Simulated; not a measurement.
**Ni3Sn2: further runs on the relaxed cell**

An exercise on one series of results from a longer session: the logs are not shown, and one member is left open.

Method: DFT PBE, scalar-relativistic, plane waves, PAW.

## The starting structure

It takes space group Pnma (No. 62, orthorhombic). The conventional cell has a = 7.164 Å, b = 5.226 Å, c = 8.210 Å, α = 90.00°, β = 90.00°, γ = 90.00°. Ni (site symmetry m) has 5 Sn at 2.51 to 2.62 Å and 6 Ni at 2.66 to 2.71 Å as nearest neighbours. Around Ni (site symmetry 1) lie 5 Ni at 2.57 to 2.71 Å and 6 Sn at 2.63 to 2.92 Å. Sn (site symmetry m) is surrounded by 9 Ni at 2.59 to 2.73 Å. Sn (site symmetry m) is surrounded by 6 Ni at 2.51 to 2.68 Å.

Structure file:

```cif
data_structure
_symmetry_space_group_name_H-M 'P 1'
_symmetry_Int_Tables_number 1
_cell_length_a 7.1637
_cell_length_b 5.2263
_cell_length_c 8.2104
_cell_angle_alpha 90.000
_cell_angle_beta 90.000
_cell_angle_gamma 90.000
_cell_volume 307.39
loop_
_atom_site_label
_atom_site_type_symbol
_atom_site_fract_x
_atom_site_fract_y
_atom_site_fract_z
_atom_site_occupancy
Ni1 Ni 0.90791 0.25000 0.87231 1
Ni2 Ni 0.59209 0.75000 0.37231 1
Ni3 Ni 0.40791 0.25000 0.62769 1
Ni4 Ni 0.09209 0.75000 0.12769 1
Ni5 Ni 0.23466 0.00411 0.87559 1
Ni6 Ni 0.26534 0.99589 0.37559 1
Ni7 Ni 0.73466 0.49589 0.62441 1
Ni8 Ni 0.76534 0.50411 0.12441 1
Ni9 Ni 0.76534 0.99589 0.12441 1
Ni10 Ni 0.73466 0.00411 0.62441 1
Ni11 Ni 0.26534 0.50411 0.37559 1
Ni12 Ni 0.23466 0.49589 0.87559 1
Sn1 Sn 0.59727 0.25000 0.35883 1
Sn2 Sn 0.90273 0.75000 0.85883 1
Sn3 Sn 0.09727 0.25000 0.14117 1
Sn4 Sn 0.40273 0.75000 0.64117 1
Sn5 Sn 0.55979 0.25000 0.90480 1
Sn6 Sn 0.94021 0.75000 0.40480 1
Sn7 Sn 0.05979 0.25000 0.59520 1
Sn8 Sn 0.44021 0.75000 0.09520 1
```

It is the result of an earlier relaxation at this level (volume 15.37 Å³/atom; gap on the mesh: none (metal)).

Set-up of the first run:

input.yaml reads:

```yaml
crystal:
  lattice:
    - [7.1636694307, 0.0, 0.0]
    - [0.0, 5.226324629, 0.0]
    - [0.0, 0.0, 8.2103601173]
  atoms:
    - { symbol: Ni, position: [0.9079087928, 0.25, 0.8723053543] }
    - { symbol: Ni, position: [0.5920912072, 0.75, 0.3723053543] }
    - { symbol: Ni, position: [0.4079087928, 0.25, 0.6276946457] }
    - { symbol: Ni, position: [0.0920912072, 0.75, 0.1276946457] }
    - { symbol: Ni, position: [0.2346586909, 0.0041069629, 0.8755915808] }
    - { symbol: Ni, position: [0.2653413091, 0.9958930371, 0.3755915808] }
    - { symbol: Ni, position: [0.7346586909, 0.4958930371, 0.6244084192] }
    - { symbol: Ni, position: [0.7653413091, 0.5041069629, 0.1244084192] }
    - { symbol: Ni, position: [0.7653413091, 0.9958930371, 0.1244084192] }
    - { symbol: Ni, position: [0.7346586909, 0.0041069629, 0.6244084192] }
    - { symbol: Ni, position: [0.2653413091, 0.5041069629, 0.3755915808] }
    - { symbol: Ni, position: [0.2346586909, 0.4958930371, 0.8755915808] }
    - { symbol: Sn, position: [0.5972678763, 0.25, 0.3588337609] }
    - { symbol: Sn, position: [0.9027321237, 0.75, 0.8588337609] }
    - { symbol: Sn, position: [0.0972678763, 0.25, 0.1411662391] }
    - { symbol: Sn, position: [0.4027321237, 0.75, 0.6411662391] }
    - { symbol: Sn, position: [0.5597908721, 0.25, 0.9048043262] }
    - { symbol: Sn, position: [0.9402091279, 0.75, 0.4048043262] }
    - { symbol: Sn, position: [0.0597908721, 0.25, 0.5951956738] }
    - { symbol: Sn, position: [0.4402091279, 0.75, 0.0951956738] }
basis:
  ecutwfc: 420
kpoints:
  mp_grid: { grid: [6, 8, 6] }
hamiltonian:
  xc: pbesol
scf:
  occupations: { method: gaussian, width: 0.1 }
output:
  forces: true
  stress: true
  eigenvalues: true
relax:
  adjacent_minimum: "off"
  f_tol: 0.005
  max_steps: 50
  cell: { stress_tol: 0.05 }
```

The run is started by

```bash
> dft run input.yaml --threads 8 --pin off --max-ram 22528MiB --backend cpu --events-out ev --progress --plain --runs-dir out
```

Among the steps run: Relaxing with PBEsol; The cell under PBE+D3(BJ); The cell under LDA.

One table of the session follows, with a row left open; its other results are not shown here.

It belongs to the step «One structure, several functionals». 

```
functional  a (Å)  b (Å)  c (Å)  volume (Å³/atom)
       PBE  7.164  5.226  8.210             15.37
    PBEsol  7.055  5.146  8.076             14.66
PBE+D3(BJ)  7.079  5.171  8.104             14.83
       LDA      ?      ?      ?                 ?
```

**Question.** Estimate the row for LDA.

As computed: a (Å): 6.981; b (Å): 5.094; c (Å): 7.997; volume (Å³/atom): 14.22. In the column «a (Å)» it is the lowest.

Spin polarisation is off in the runs that give these values; a magnetic solution could lie lower.

Wall time of the runs with 20 atoms in the input, where recorded: PBE+D3(BJ) cell relaxation, 2.3 min; LDA cell relaxation, 2.4 min; PBE cell relaxation, 2.4 min; PBEsol cell relaxation, 2.4 min. They ran on 8 threads of Intel Xeon 6975P-C (Granite Rapids). This isn't a like-for-like benchmark. The hosts were shared, so the times are rough. The program was a development build.
